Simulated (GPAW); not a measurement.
# GaP (P6_3mc) in GPAW: single point with TB-mBJ

Aim: the single point of GaP with TB-mBJ.

All numbers are computed with GPAW 26.7.0; they aren't measurements. Logs are shortened: lines on timing, memory, paths and dates and some standing lists are left out, and cuts for length are marked. The log counts tension as positive stress, the text compression.

## 1. Starting point

The structure is hexagonal, space group P6_3mc (No. 186). The conventional cell has a = 3.842 Å, b = 3.842 Å, c = 6.333 Å, α = 90.00°, β = 90.00°, γ = 120.00°. Around Ga (site symmetry 3m) lie 4 P at 2.36 to 2.37 Å. P (site symmetry 3m) has 4 Ga at 2.36 to 2.37 Å as nearest neighbours.

Measurements of this composition are mostly on another form, of space group No. 216.

## 2. Single point, TB-mBJ

The input, run.py:

```python
from ase import Atoms
from ase.dft.bandgap import bandgap
from ase.io import write
from gpaw import GPAW, PW

atoms = Atoms(['Ga', 'Ga', 'P', 'P'],
              cell=[[3.8417188846, 0.0, 0.0],
                    [-1.9208594423, 3.3270261483, 0.0],
                    [0.0, 0.0, 6.33293273]],
              scaled_positions=[[0.3333333333, 0.6666666667, 0.00005449],
                                [0.6666666667, 0.3333333333, 0.50005449],
                                [0.3333333333, 0.6666666667, 0.37394551],
                                [0.6666666667, 0.3333333333, 0.87394551]],
              pbc=True)

calc = GPAW(mode=PW(600),
            xc='TB09',
            kpts={'size': (8, 8, 4), 'gamma': True},
            occupations={'name': 'fermi-dirac', 'width': 0.05},
            nbands=18,
            convergence={'density': 1e-05, 'energy': 1e-05},
            eigensolver='cg',
            maxiter=150,
            txt='gpaw.txt')
atoms.calc = calc
energy = atoms.get_potential_energy()
calc.write('gs.gpw')
write('result.traj', atoms)
print('Fermi level:', round(calc.get_fermi_level(), 4), 'eV')
print(f'Gap: {bandgap(calc)[0]:.4f} eV, direct: {bandgap(calc, direct=True)[0]:.4f} eV')
```

Potentials or basis: GPAW PAW data sets for LDA (gpaw-data 1.2.1), pw.

Command:

```
$ OMP_NUM_THREADS=1 python run.py
```

gpaw.txt:

```text
___ ___ ___ _ _ _
 |   |   |_  | | | |
 | | | | | . | | | |
 |__ |  _|___|_____|  26.7.0
 |___|_|

Input parameters:
  convergence: {density: 1e-05,
                energy: 1e-05}
  eigensolver: cg
  kpts: {gamma: True,
         size: (8, 8, 4)}
  maxiter: 150
  mode: {ecut: 600.0,
         name: pw}
  nbands: 18
  occupations: {name: fermi-dirac,
                width: 0.05}
  xc: TB09

System changes: positions, numbers, cell, pbc, initial_charges, initial_magmoms

Initialize ...

species:
  Ga:
    name:    Gallium
    Z:       31.0
    valence: 3
    core:    28
    charge:  0.0  # [|e|]
    compensation charges:
      type: gauss
      rc: 0.37  # [Å]
      lmax: 2
    cutoffs:
      filter: 2.06  # [Å]
      core: 4.17  # [Å]
    projectors
    | kind |    occ | energy [eV] | rcut [Å] |
    |------|--------|-------------|----------|
    |   4s |  2.000 |      -9.167 |    1.164 |
    |   4p |  1.000 |      -2.734 |    1.164 |
    |    s |        |      18.045 |    1.164 |
    |    p |        |      24.478 |    1.164 |
    |    d |        |       0.000 |    1.164 |

    Using partial waves for Ga as LCAO basis

  P:
    name:    Phosphorus
    Z:       15.0
    valence: 5
    core:    10
    charge:  0.0  # [|e|]
    compensation charges:
      type: gauss
      rc: 0.30  # [Å]
      lmax: 2
    cutoffs:
      filter: 1.69  # [Å]
      core: 1.81  # [Å]
    projectors
    | kind |    occ | energy [eV] | rcut [Å] |
    |------|--------|-------------|----------|
    |   3s |  2.000 |     -14.015 |    0.953 |
    |   3p |  3.000 |      -5.596 |    0.953 |
    |    s |        |      13.197 |    0.953 |
    |    p |        |      21.615 |    0.953 |
    |    d |        |       0.000 |    0.953 |

    Using partial waves for P as LCAO basis

Reference energy: -124161.323821  # eV

Spin-paired calculation

Convergence criteria:
 Maximum [total energy] change in last 3 cyles: 1e-05 eV / valence electron
 Maximum integral of absolute [dens]ity change: 1e-05 electrons / valence electron
 Maximum integral of absolute [eigenst]ate change: 4e-08 eV^2 / valence electron
 Maximum number of scf [iter]ations: 150
 (Square brackets indicate name in SCF output, whereas a 'c' in
 the SCF output indicates the quantity has converged.)

Symmetries present (total): 6

  ( 1  1  0)  ( 1  0  0)  ( 0  1  0)  ( 0 -1  0)  (-1  0  0)  (-1 -1  0)
  ( 0 -1  0)  ( 0  1  0)  (-1 -1  0)  (-1  0  0)  ( 1  1  0)  ( 1  0  0)
  ( 0  0  1)  ( 0  0  1)  ( 0  0  1)  ( 0  0  1)  ( 0  0  1)  ( 0  0  1)

256 k-points: 8 x 8 x 4 Monkhorst-Pack grid + [1/16,1/16,1/8]
35 k-points in the irreducible part of the Brillouin zone
       k-points in crystal coordinates                weights
   0:     0.00000000    0.00000000    0.00000000          1/256
   1:     0.00000000    0.00000000    0.25000000          2/256
   2:     0.00000000    0.00000000    0.50000000          1/256
   3:     0.12500000    0.00000000   -0.25000000          6/256
   4:     0.12500000    0.00000000    0.00000000          6/256
   5:     0.12500000    0.00000000    0.25000000          6/256
   6:     0.12500000    0.00000000    0.50000000          6/256
   7:     0.25000000   -0.12500000    0.00000000          6/256
   8:     0.25000000   -0.12500000    0.25000000         12/256
   9:     0.25000000   -0.12500000    0.50000000          6/256
          ...
  34:     0.50000000    0.50000000    0.50000000          3/256

Wave functions: Plane wave expansion
  Cutoff energy: 600.000 eV
  Number of coefficients (min, max): 2686, 2743
  Pulay-stress correction: 0.000000 eV/Ang^3 (de/decut=0.000000)
  Using FFTW library
  ScaLapack parameters: grid=1x1, blocksize=None
  Wavefunction extrapolation:
    Improved wavefunction reuse through dual PAW basis

Occupation numbers: Fermi-Dirac:
  width: 0.0500  # eV

Eigensolver
   CG(niter=4, rtol=3.0e-01)

Densities:
  Coarse grid: 24*24*36 grid
  Fine grid: 48*48*72 grid
  Total Charge: 0.000000

Density mixing:
  Method: separate
  Backend: msr1
  Linear mixing parameter: 0.05
  old densities: 10
  Width of damping distribution: 1.1
  Damping of long wavelength oscillations: 20

Hamiltonian:
  XC and Coulomb potentials evaluated on a 48*48*72 grid
  Using the TB09 Exchange-Correlation functional
  External potential:
    NoExternalPotential

XC parameters: TB09 with 2 nearest neighbor stencil

Number of atoms: 4
Number of atomic orbitals: 16
Number of bands in calculation: 18
Number of valence electrons: 16
Bands to converge: occupied

... initialized

Initializing position-dependent things.

Density initialized from atomic densities
Creating initial wave functions:
  16 bands from LCAO basis set
  2 bands from random numbers

            P

            Ga
        P

        Ga

Atomic positions and initial magnetic moments

Positions:
   0 Ga    -0.000000    2.218017    0.000345    ( 0.0000,  0.0000,  0.0000)
   1 Ga     1.920859    1.109009    3.166811    ( 0.0000,  0.0000,  0.0000)
   2 P     -0.000000    2.218017    2.368172    ( 0.0000,  0.0000,  0.0000)
   3 P      1.920859    1.109009    5.534638    ( 0.0000,  0.0000,  0.0000)

Unit cell:
           periodic     x           y           z      points  spacing
  1. axis:    yes    3.841719    0.000000    0.000000    24     0.1386
  2. axis:    yes   -1.920859    3.327026    0.000000    24     0.1386
  3. axis:    yes    0.000000    0.000000    6.332933    36     0.1759

  Lengths:   3.841719   3.841719   6.332933
  Angles:   90.000000  90.000000 120.000000

Effective grid spacing dv^(1/3) = 0.1575

iter:   1  5134.830917
iter:   2  5136.519681   +0.71  -0.67
iter:   3  5137.663022   -0.19  -0.80
iter:   4  5140.999265   -0.88  -0.85
iter:   5  5145.345251   -0.83  -1.03
iter:   6  5148.345431   -0.95  -1.31
iter:   7  5146.520427   -1.42  -1.50
iter:   8  5145.789348   -2.11  -1.84
iter:   9  5145.157917   -2.56  -2.01
iter:  10  5145.179947   -2.88  -2.26
iter:  11  5145.266094   -3.44  -2.39
iter:  12  5145.147939   -3.77  -2.53
iter:  13  5145.057475   -3.54  -2.68
iter:  14  5145.075319   -4.01  -3.24
iter:  15  5145.065206   -4.82  -3.57
iter:  16  5145.075475   -5.41  -3.50
iter:  17  5145.099028   -5.32  -3.83
iter:  18  5145.099317   -5.74  -3.92
iter:  19  5145.106799   -6.33  -4.15
iter:  20  5145.097989   -6.54  -4.26
iter:  21  5145.099864   -7.05  -4.23
iter:  22  5145.100211   -7.34  -5.33c
iter:  23  5145.100171   -8.18c -5.25c
iter:  24  5145.100358   -8.74c -5.17c
iter:  25  5145.100342   -8.70c -5.42c
iter:  26  5145.100498c  -8.80c -5.37c

Converged after 26 iterations.

Dipole moment: (0.000000, -0.000000, 3.141639) |e|*Ang

Energy contributions relative to reference atoms: (reference = -124161.323821)

Kinetic:        +13.397520
Potential:       -7.781344
External:        +0.000000
XC:            +5139.524957
Entropy (-ST):   -0.000000
Local:           -0.040635
SIC:             +0.000000
--------------------------
Free energy:   +5145.100498
Extrapolated:  +5145.100498

Showing only first 2 kpts
 Kpt  Band  Eigenvalues  Occupancy
  0     6      4.93016    2.00000
  0     7      4.93017    2.00000
  0     8      7.18309    0.00000
  0     9      7.95868    0.00000

  1     6      4.71879    2.00000
  1     7      4.71879    2.00000
  1     8      7.38776    0.00000
  1     9      8.63720    0.00000

Fermi level: 5.94060

Gap: 2.248 eV
Transition (v -> c):
  (s=0, k=0, n=7, [0.00, 0.00, 0.00]) -> (s=0, k=32, n=8, [0.50, 0.50, 0.00])
Direct/indirect transitions are different
Direct gap: 2.253 eV
Transition at: (s=0, k=0, n=7, [0.00, 0.00, 0.00])
Writing to gs.gpw (mode='')
```

Run time: 75 s. Hardware: 1 thread of Arm Neoverse V2, shared host; peak memory 0.27 GiB.

Results:

- Band gap on the k mesh: 2.25 eV, indirect (least direct gap 2.25 eV)

Caveat: a model potential gives levels but no total energy. A k mesh can miss the band edges.
